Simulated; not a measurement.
Density of states of RuN (F-43m, a = 4.525 Å, b = 4.525 Å, c = 4.525 Å, α = 90.00°, β = 90.00°, γ = 90.00°), in states per eV and primitive cell, averaged over bins of 0.4 eV. All numbers below come from DFT r2SCAN, scalar-relativistic, plane waves, PAW.

Cutoff 500 eV; k points 16×16×16 on the computed 2-atom cell (Γ-centred); Gaussian smearing, width 0.10 eV; no spin polarisation.

The cell is relaxed at this level. The states (both spins) are summed by tetrahedra on a 24×24×24 mesh at the self-consistent density. Energies are bin centres; the table starts no lower than −8 eV and ends at 6 eV, or lower where the solved bands end.

It is a metal at this level.

```csv
E − E_F (eV),total,Ru 4d,N 2p,N 2s,Ru 5s
-7.85,1.28,0.52,0.65,0.00,0.08
-7.45,2.13,0.86,1.13,0.00,0.10
-7.05,2.41,1.03,1.31,0.00,0.04
-6.65,3.05,1.30,1.66,0.01,0.06
-6.25,2.14,0.79,1.26,0.00,0.06
-5.85,1.56,0.49,1.00,0.00,0.05
-5.45,1.18,0.30,0.82,0.00,0.03
-5.05,0.94,0.21,0.69,0.00,0.02
-4.65,0.00,0.00,0.00,0.00,0.00
-4.25,0.00,0.00,0.00,0.00,0.00
-3.85,0.00,0.00,0.00,0.00,0.00
-3.45,0.00,0.00,0.00,0.00,0.00
-3.05,0.71,0.60,0.05,0.02,0.01
-2.65,1.72,1.45,0.15,0.04,0.03
-2.25,1.73,1.62,0.07,0.01,0.01
-1.85,1.50,1.42,0.06,0.00,0.00
-1.45,3.24,3.07,0.14,0.01,0.01
-1.05,1.10,1.07,0.02,0.00,0.00
-0.65,0.48,0.35,0.06,0.04,0.01
-0.25,1.90,1.34,0.38,0.07,0.03
0.15,0.87,0.53,0.26,0.02,0.01
0.55,0.36,0.20,0.12,0.01,0.00
0.95,0.57,0.37,0.14,0.03,0.01
1.35,1.15,0.77,0.23,0.10,0.01
1.75,1.26,0.78,0.31,0.10,0.03
2.15,1.41,0.79,0.42,0.09,0.05
2.55,2.04,1.07,0.70,0.10,0.09
2.95,1.81,0.96,0.69,0.06,0.03
3.35,1.13,0.60,0.45,0.04,0.01
3.75,0.88,0.45,0.36,0.03,0.01
4.15,0.77,0.37,0.33,0.03,0.03
4.55,0.78,0.34,0.35,0.02,0.05
4.95,0.20,0.04,0.05,0.03,0.07
5.35,0.17,0.02,0.03,0.03,0.09
5.75,0.19,0.02,0.02,0.03,0.11
```

The columns after the total are the main Löwdin projections on the occupied valence shells of the potentials; 1 other is left out. The rest of the total lies in those, in shells that are empty in the free atom, which aren't projected, and between the atoms.

Spin polarisation was left out, and a magnetic state may lie lower.

A ferromagnetic start lost its moments in a first run, so spin was left out; other magnetic orders weren't tried.

Whether RuN exists in this form wasn't checked.

Cost: 1 run of about 0.78 core-minutes, on Arm Neoverse V2 (shared hosts).